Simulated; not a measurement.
# LaF3, one structure, two calculations

Cell: a Materials Project structure (computed, not necessarily an observed phase), atoms as given.

```cif
data_LaF3
_symmetry_space_group_name_H-M 'P-3c1'
_symmetry_Int_Tables_number 165
_cell_length_a 7.1672
_cell_length_b 7.1672
_cell_length_c 7.3318
_cell_angle_alpha 90.000
_cell_angle_beta 90.000
_cell_angle_gamma 120.000
loop_
_atom_site_label
_atom_site_type_symbol
_atom_site_symmetry_multiplicity
_atom_site_Wyckoff_symbol
_atom_site_fract_x
_atom_site_fract_y
_atom_site_fract_z
La La 6 f 0.3418 0.3418 0.7500
F7 F 2 a 0.0000 0.0000 0.7500
F9 F 4 d 0.3333 0.6667 0.8177
F13 F 12 g 0.3119 0.9440 0.5814
```

One atom of each set is listed.

First run. The numbers come from a DFT calculation (PBE, plane waves and PAW, scalar-relativistic, 420 eV cutoff, Γ-centred 4×4×3 k-points, Fermi–Dirac smearing 0.02 eV).

```json
{"site": "La", "V_zz (10²¹ V/m²)": "-3.25", "η": "0.86"}
{"site": "F7", "V_zz (10²¹ V/m²)": "-2.48", "η": "0.00"}
{"site": "F9", "V_zz (10²¹ V/m²)": "-3.42", "η": "0.00"}
{"site": "F13", "V_zz (10²¹ V/m²)": "-2.06", "η": "0.42"}
```

Second run. The same atoms and settings, except that spin–orbit coupling is included (fully relativistic PAW files).

(1) What does the second run give?

Results:

(1) 

| site | V_zz | η | change of V_zz |
| --- | --- | --- | --- |
| La | -3.26 | 0.86 | -0.01 |
| F7 | -2.48 | 0.00 | 0.00 |
| F9 | -3.43 | 0.00 | -0.01 |
| F13 | -2.06 | 0.42 | 0.00 |

No V_zz moves by more than 0.01.

Of two timed runs behind this (inputs of 24 atoms), the shorter took 43 s of wall time and the longer 10 min, on one thread of Arm Neoverse V1. Launch command: `dft run input.yaml --threads 1 --pin off --max-ram 3072MiB --backend cpu --events-out ev --progress --plain --runs-dir out`. The hosts were shared, and the program was a development build.
